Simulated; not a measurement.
# CaF2: one atom moved over a plane

The calculation used DFT r2SCAN, scalar-relativistic, plane waves, PAW. The runs took a 500 eV cutoff, a Γ-centred 6×6×8 mesh and Gaussian smearing (0.05 eV). No spin polarisation. Energies are free energies at this smearing, counted from the undisturbed cell; pressure is positive in compression.

The starting cell (as given, not relaxed at this level; it stands at -3.3 GPa; this form isn't the usual structure):

```xyz
3
Lattice="3.7496 0.0000 0.0000 0.0000 3.7496 0.0000 0.0000 0.0000 3.0229" Properties=species:S:1:pos:R:3 pbc="T T T"
Ca    0.0000    0.0000    1.5114
F     0.0000    1.8748    0.0000
F     1.8748    0.0000    0.0000
```

Atom 1 (Ca) is moved by p along (0.000, 1.000, 0.000) and q along (0.000, 0.000, 1.000) (Å), all else fixed. Points are written (p, q).

Energy above the undisturbed cell in eV/cell (a dash: not computed):

```
 p \ q  -0.300  -0.150  0.000  0.150  0.300
-0.300    0.39    0.20   0.14   0.20   0.39
-0.150    0.20    0.07   0.03   0.07   0.20
 0.000    0.15    0.03   0.00   0.03   0.15
 0.150    0.20    0.07   0.03   0.07   0.20
 0.300    0.39    0.20   0.14   0.20   0.39
```

Pressure in GPa:

| p \ q | -0.300 | -0.150 | 0.000 | 0.150 | 0.300 |
| --- | --- | --- | --- | --- | --- |
| -0.300 | 4.2 | 0.7 | -0.4 | 0.7 | 4.2 |
| -0.150 | 1.3 | -1.6 | -2.6 | -1.6 | 1.3 |
| 0.000 | 0.4 | -2.4 | -3.3 | -2.4 | 0.4 |
| 0.150 | 1.3 | -1.6 | -2.6 | -1.6 | 1.3 |
| 0.300 | 4.2 | 0.7 | -0.4 | 0.7 | 4.2 |

Gap on the k-mesh in eV:

```
 p \ q  -0.300  -0.150  0.000  0.150  0.300
-0.300    6.68    6.28   6.14   6.28   6.68
-0.150    6.49    6.05   5.90   6.05   6.49
 0.000    6.40    5.96   5.81   5.96   6.40
 0.150    6.49    6.05   5.90   6.05   6.49
 0.300    6.68    6.28   6.14   6.28   6.68
```

Time and hardware: 9 of the runs behind this (r2SCAN single point; inputs of 3 atoms) took 4.4 to 10 s of wall time each (median 8 s), on one thread of Arm Neoverse V2 or Intel Xeon Platinum 8488C (Sapphire Rapids). Launch command: `dft run input.yaml --threads 1 --pin off --max-ram 2560MiB --backend cpu --events-out ev --progress --plain --runs-dir out`. The hosts were shared, so the times are rough. The program was a development build.
